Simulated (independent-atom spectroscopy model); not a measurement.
## ZnSiCu₂Se₄: ion backscattering

Material: ZnSiCu₂Se₄, density 5.103 g/cm³ (from a DFT-relaxed cell). Calculated for a thin film: kinematic factor at the mean atomic weight, Rutherford cross section in the laboratory frame with L'Ecuyer screening, area = atoms × cross section. Energy loss, isotope splitting and nuclear resonances are left out, resolution is ideal, and atoms about as light as the ion give no peak.

Conditions: 2 MeV ⁴He ions, scattering angle 170°.

| energy (keV) | assignment | relative intensity | kinematic factor | cross section (b/sr) |
| --- | --- | --- | --- | --- |
| 1131 | Si | 4.1 | 0.5657 | 0.247 |
| 1557 | Cu | 36.3 | 0.7785 | 1.09 |
| 1568 | Zn | 19.4 | 0.7840 | 1.17 |
| 1635 | Se | 100.0 | 0.8176 | 1.50 |
